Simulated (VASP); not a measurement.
# KNbO₃: relaxation of the cell

KNbO₃, P4mm (no. 99), 5 atoms in the cell. PBE; PAW potentials Nb_sv, K_sv, O (PBE set).

## Input

INCAR.step1:
```
SYSTEM = KNbO3
PREC = Accurate ; ENCUT = 720
EDIFF = 1E-8 ; ISMEAR = 0
SIGMA = 0.02 ; LREAL = .FALSE.
LASPH = .TRUE. ; ALGO = Normal
NELM = 120 ; LWAVE = .FALSE.
LCHARG = .FALSE. ; GGA = PE
IBRION = 2 ; ISIF = 3
NSW = 60 ; EDIFFG = -0.005
KPAR = 4
```

INCAR.step2, as INCAR.step1 but for:
```
- IBRION = 2
- EDIFFG = -0.005
+ IBRION = 1
+ EDIFFG = -0.001
```

KPOINTS:
```
k-points
0
Gamma
  8 8 8
```

POSCAR.step1:
```
KNbO3
1.0
    3.9960000000      0.0000000000      0.0000000000
    0.0000000000      3.9960000000      0.0000000000
    0.0000000000      0.0000000000      4.0630000000
Nb K O
1 1 3
Direct
    0.5000000000      0.5000000000      0.5000000000
    0.0000000000      0.0000000000      0.0180000000
    0.0000000000      0.5000000000      0.5400000000
    0.5000000000      0.0000000000      0.5400000000
    0.5000000000      0.5000000000      0.0440000000
```

Commands (each step's output is kept before the next begins):
```
cat potpaw_PBE.64/Nb_sv/POTCAR potpaw_PBE.64/K_sv/POTCAR potpaw_PBE.64/O/POTCAR > POTCAR
cp INCAR.step1 INCAR
cp POSCAR.step1 POSCAR
mpirun -np 4 vasp_std > vasp.out
cp CONTCAR POSCAR
cp INCAR.step2 INCAR
mpirun -np 4 vasp_std > vasp.out
```

## Result

- Volume (A^3): 67.016
- Pressure left (GPa): 0.00
- Ionic steps: 26
- SCF steps in all: 277

Ionic steps (each pass sets up its plane waves anew for its first cell):

| Pass | Step | Energy (eV) | Largest force (eV/A) | Volume (A^3/atom) | Pressure (GPa) | SCF steps |
|---|---|---|---|---|---|---|
| 1 | 1 | -38.88039 | 0.1832 | 12.9756 | 3.06 | 17 |
| 1 | 2 | -38.87436 | 0.6813 | 13.4455 | -3.39 | 14 |
| 1 | 3 | -38.89225 | 0.2686 | 13.1825 | 0.04 | 13 |
| 1 | 4 | -38.89618 | 0.1457 | 13.2317 | -0.08 | 13 |
| 1 | 5 | -38.89878 | 0.0779 | 13.3099 | -0.16 | 13 |
| 1 | 6 | -38.90094 | 0.1111 | 13.3245 | -0.02 | 11 |
| 1 | 7 | -38.90100 | 0.1352 | 13.3272 | 0.01 | 8 |
| 1 | 8 | -38.90219 | 0.0572 | 13.3384 | 0.30 | 11 |
| 1 | 9 | -38.90233 | 0.0702 | 13.3438 | 0.45 | 10 |
| 1 | 10 | -38.90281 | 0.0561 | 13.4098 | -0.21 | 13 |
| 1 | 17 | -38.90334 | 0.0065 | 13.4012 | -0.08 | 10 |
| 1 | 18 | -38.90335 | 0.0014 | 13.3955 | 0.00 | 10 |
| 2 | 19 | -38.90745 | 0.0008 | 13.3955 | 0.02 | 18 |
| 2 | 20 | -38.90746 | 0.0090 | 13.3992 | -0.02 | 10 |
| 2 | 21 | -38.90746 | 0.0010 | 13.3973 | 0.01 | 10 |
| 2 | 22 | -38.90746 | 0.0011 | 13.3979 | 0.01 | 8 |
| 2 | 23 | -38.90746 | 0.0014 | 13.3997 | 0.01 | 9 |
| 2 | 24 | -38.90746 | 0.0016 | 13.4023 | 0.00 | 9 |
| 2 | 25 | -38.90746 | 0.0013 | 13.4031 | 0.00 | 8 |
| 2 | 26 | -38.90746 | 0.0010 | 13.4032 | 0.00 | 3 |

The volume after each pass is 13.3955, 13.4032 A^3/atom.

VASP 6.6.1 took 546 s on 4 cores (Intel Xeon Platinum 8488C (Sapphire Rapids)), a shared host.
